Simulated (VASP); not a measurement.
LaMg:

```
CELL_PARAMETERS angstrom
3.96500 0.00000 0.00000
0.00000 3.96500 0.00000
0.00000 0.00000 3.96500
ATOMIC_POSITIONS crystal
La 0.50000 0.50000 0.50000
Mg 0.00000 0.00000 0.00000
```

* Program: VASP 6.6.1
* Task: single point
* Functional: PBE
* Potentials or basis: VASP PAW PBE potentials, release 64 (La, Mg)
* Cutoff: 520 eV
* k mesh: 7 × 7 × 7
* Occupations: fermi-dirac, width 0.05 eV
* Spin: no spin polarisation

On this cell: pressure 0.2 GPa; largest force zero by symmetry; band gap on the k mesh none (metal or under the smearing width).

The same run follows on a disturbed copy (atoms moved at random, drawn with an rms of 0.05 Å):

```
CELL_PARAMETERS angstrom
3.96500 0.00000 0.00000
0.00000 3.96500 0.00000
0.00000 0.00000 3.96500
ATOMIC_POSITIONS crystal
La 0.50984 0.48772 0.51281
Mg 0.00211 0.00095 0.01479
```

Problem. What changes?

Solution. The energy (extrapolated to zero smearing) moves by +2.7 meV/atom; pressure 0.2 GPa; largest force 0.179 eV/Å; band gap on the k mesh none (metal or under the smearing width).

Forces in eV/Å, atoms in the order of the input:
```
La  -0.090  0.153  0.023
Mg   0.090 -0.153 -0.023
```

Timing: of two timed runs behind this (PBE single point; inputs of 2 atoms), the shorter took 21 s of wall time and the longer 2.3 min, on one MPI rank of Intel Xeon Platinum 8488C (Sapphire Rapids). Launch command: `mpirun -np 1 vasp_std > vasp.out`. The hosts were shared, so the times are rough.
